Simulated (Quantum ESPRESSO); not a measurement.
An input for Quantum ESPRESSO 7.5 (NaBi):

File pw.in:

```
&CONTROL
  calculation = 'scf'
  prefix = 'pwscf'
  outdir = './tmp'
  pseudo_dir = './pseudo'
  tprnfor = .true.
  tstress = .true.
  disk_io = 'low'
/
&SYSTEM
  ibrav = 0
  nat = 3
  ntyp = 2
  ecutwfc = 70
  nbnd = 19
  occupations = 'smearing'
  smearing = 'mv'
  degauss = 0.01469973
/
&ELECTRONS
  conv_thr = 4d-10
  electron_maxstep = 100
  mixing_beta = 0.5
/
ATOMIC_SPECIES
Bi   208.9804 83_Bi_15_2.4_2.8_pbe_n_v1.0.upf
Na    22.9898 11_Na_9_1.8_2.2_pbe_v1.0.upf
CELL_PARAMETERS angstrom
   3.4443880000   -0.0086220000   -0.0025830000
  -0.0086220000    3.3601310000   -0.0149500000
  -0.0036920000   -0.0213690000    4.8764440000
ATOMIC_POSITIONS crystal
Bi     0.0000000000    0.0000000000    0.0000000000
Na     0.5000000000    0.5000000000    0.5000000000
K_POINTS automatic
5 5 4 0 0 0
```

Potentials or basis: SPMS 1.0 PBE.

Run with:

```bash
$ OMP_NUM_THREADS=1 pw.x -in pw.in > pw.out
```

Task: What does the program do with it?

Result: The run stopped without a result. It printed:

pw.out:

```text
This program is part of the open-source Quantum ESPRESSO suite
     for quantum simulation of materials; please cite
         "P. Giannozzi et al., J. Phys.:Condens. Matter 21 395502 (2009);
         "P. Giannozzi et al., J. Phys.:Condens. Matter 29 465901 (2017);
         "P. Giannozzi et al., J. Chem. Phys. 152 154105 (2020);
     in publications or presentations arising from this work. More details at

 %%%%%%%%%%%%%%%%%%%%%%%%%%%%%%%%%%%%%%%%%%%%%%%%%%%%%%%%%%%%%%%%%%%%%%%%%%%%%%
     Error in routine read_cards (3):
     wrong number of columns in ATOMIC_POSITIONS
 %%%%%%%%%%%%%%%%%%%%%%%%%%%%%%%%%%%%%%%%%%%%%%%%%%%%%%%%%%%%%%%%%%%%%%%%%%%%%%

     stopping ...
```

Timing: the Quantum ESPRESSO run behind this (2 atoms in its input) lasted 0.02 s of wall time on one thread of Arm Neoverse V1. The host was shared, so the time is rough.
